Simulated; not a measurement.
NaGdS2:

```
CELL_PARAMETERS angstrom
2.00690 1.15868 6.62600
-2.00690 1.15868 6.62600
0.00000 -2.31737 6.62600
ATOMIC_POSITIONS crystal
Gd 0.50000 0.50000 0.50000
S 0.75668 0.75668 0.75668
S 0.24332 0.24332 0.24332
Na 0.00000 0.00000 0.00000
```

Program: an electronic-structure code. Alike in all runs: task band structure; potentials or basis built-in PAW; spin collinear, ferromagnetic start; cell as given; k mesh 8 × 8 × 8; smearing fermi-dirac 0.05 eV.

Q: Order these runs on this cell by their band gap on the k mesh, lowest first.
A. level r2SCAN; cutoff (eV) 500
B. level PBEsol; cutoff (eV) 420
C. level LDA; cutoff (eV) 420

A: C (1.57 eV), B (1.73 eV), A (2.31 eV).

Caveats: spin-orbit coupling is left out, which moves the levels of the heavy elements; a cell with one magnetic atom can't hold antiferromagnetic order, which such compounds often take; without U or exact exchange the f levels are misplaced, which can shift volumes; the magnetic or orbital state may not be the lowest (some runs).

Runs at the PBE level aren't shown here.

Wall time of the runs with 4 atoms in the input: PBEsol band structure, 43 s; LDA band structure, 54 s; r2SCAN band structure, 1.7 min. They ran on 2 threads of Intel Xeon at 2.5 GHz (Skylake/Cascade Lake). The times give a sense of scale, and aren't a controlled comparison. The hosts were shared, and the program was a development build.
